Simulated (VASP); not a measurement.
Set up this calculation in VASP 6.6.1, as the native input.

```yaml
Task: single point
Functional: PBE
Potentials_or_basis: VASP PAW PBE potentials, release 64 (Mn_pv, O, H)
Cutoff: 900 eV
k_mesh: 8 × 8 × 5
Occupations: gaussian, width 0.02 eV
Spin: collinear spin, ferromagnetic start
Starting_moments: "[4.0, 0.0, 0.0, 0.0, 0.0] μB"
Further_INCAR_settings: ADDGRID = False; ALGO = Normal; EDIFF = 1e-08
```

The structure of MnH2O2 (Pyrochroite) lies in POSCAR:

```
MnH2O2
1.0
    3.2500000000      0.0000000000      0.0000000000
   -1.6250000000      2.8145825623      0.0000000000
    0.0000000000      0.0000000000      4.4800000000
Mn O H
1 2 2
Direct
    0.0320340000      0.0048070000      0.0073130000
    0.6651600000      0.2989960000      0.7797920000
    0.3278260000      0.6568010000      0.2227110000
    0.6398940000      0.3018500000      0.5609210000
    0.3098290000      0.6458780000      0.4516750000
```

The cell isn't the ideal one: grid = ENCUT=900 k=8x8x5 ISMEAR=0 SIGMA=0.02 PREC=Accurate EDIFF=1e-08 LREAL=False ADDGRID=False LASPH=True; atoms moved at random, drawn with an rms of 0.1 Å.

One way to write it, as run:

INCAR

```
  ADDGRID = F
  ALGO = Normal
  EDIFF = 1E-8
  ENCUT = 900
  GGA = PE
  ISIF = 2
  ISMEAR = 0
  ISPIN = 2
  LASPH = T
  LCHARG = F
  LMAXMIX = 4
  LORBIT = 11
  LREAL = F
  LWAVE = F
  MAGMOM = 4 0 0 0 0
  NELM = 100
  PREC = Accurate
  SIGMA = 0.02
```

KPOINTS

```
k-points
0
Gamma
  8 8 5
```

Potentials or basis: VASP PAW PBE potentials, release 64 (Mn_pv, O, H).

Run with:

```bash
$ cat potpaw_PBE.64/Mn_pv/POTCAR potpaw_PBE.64/O/POTCAR potpaw_PBE.64/H/POTCAR > POTCAR
$ mpirun -np 1 vasp_std > vasp.out
```

It gave:

```json
{
 "Pressure": "11.4 GPa",
 "Largest force": "3.141 eV/Å",
 "Band gap on the k mesh": "0.06 eV, indirect (least direct gap 0.22 eV)",
 "Net moment": "5.00 μB per cell",
 "Site moments": "Mn +4.47; O +0.10; H +0.01 μB",
 "Valence electrons inside the program's atomic spheres": "Mn 11.42; O 5.13, 5.10; H 0.73, 0.66"
}
```

Caveat: an odd mesh through Γ misses points on the zone boundary, where band edges often lie; a cell with one magnetic atom can't hold antiferromagnetic order, which such compounds often take.

Wall time 5.3 min on 1 thread of Intel(R) Xeon(R) 6975P-C (Granite Rapids), on a shared host, peak memory 0.58 GiB.
